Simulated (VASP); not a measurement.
Write the native input for VASP 6.6.1 that does the following.

```
Task                   : relaxation of cell and atoms
Functional             : PBE
Potentials or basis    : VASP PAW PBE potentials, release 64 (Ni, H)
Cutoff                 : 600 eV
k mesh                 : 10 × 10 × 10
Occupations            : gaussian, width 0.1 eV
Spin                   : no spin polarisation
Dipole correction      : no
Further INCAR settings : ALGO = Normal; EDIFF = 1e-07; IBRION = 2; EDIFFG = -0.05; NSW = 100; ISIF = 3
```

The structure of NiH lies in POSCAR:

```
NiH
1.0
    0.0000000000      1.8386712457      1.8386712457
    1.8386712457      0.0000000000      1.8386712457
    1.8386712457      1.8386712457      0.0000000000
Ni H
1 1
Direct
    0.0000000000      0.0000000000      0.0000000000
    0.5000000000      0.5000000000      0.5000000000
```

The cell comes from a database or a generator and needn't be the stable form of this composition.

These files were run (other wordings do the same):

INCAR

```
SYSTEM = NiH
PREC = Accurate ; ENCUT = 600
EDIFF = 1E-7 ; ISMEAR = 0
SIGMA = 0.1 ; LREAL = .FALSE.
LASPH = .TRUE. ; NELM = 60
ALGO = Normal ; ISIF = 3
LWAVE = .FALSE. ; LCHARG = .FALSE.
GGA = PE ; IBRION = 2
NSW = 100 ; EDIFFG = -0.05
```

KPOINTS

```
Automatic mesh
0
G
  10 10 10
  0 0 0
```

Potentials or basis: VASP PAW PBE potentials, release 64 (Ni, H).

Run with:

```console
$ cat potpaw_PBE.64/Ni/POTCAR potpaw_PBE.64/H/POTCAR > POTCAR
$ mpirun -np 1 vasp_std > vasp.out
```

It gave:

```yaml
Relaxed_volume: 6.45 Å³/atom
Relaxed_cell: a = 2.632 Å, b = 2.632 Å, c = 2.632 Å, α = 60.00°, β = 60.00°, γ = 60.00°
Space_group_after_relaxing_to_0.05_Å: Fm-3m (No. 225)
Energy_gained_by_relaxing: 5.6 meV/atom
Ionic_steps: 3
Pressure_after_relaxing: 0.0 GPa
Band_gap_on_the_k_mesh: none (metal or under the smearing width)
```

Wall time 12 s on 1 thread of AMD EPYC 9R45 96-Core Processor (Zen 5), with other jobs on the host, peak memory 0.12 GiB.
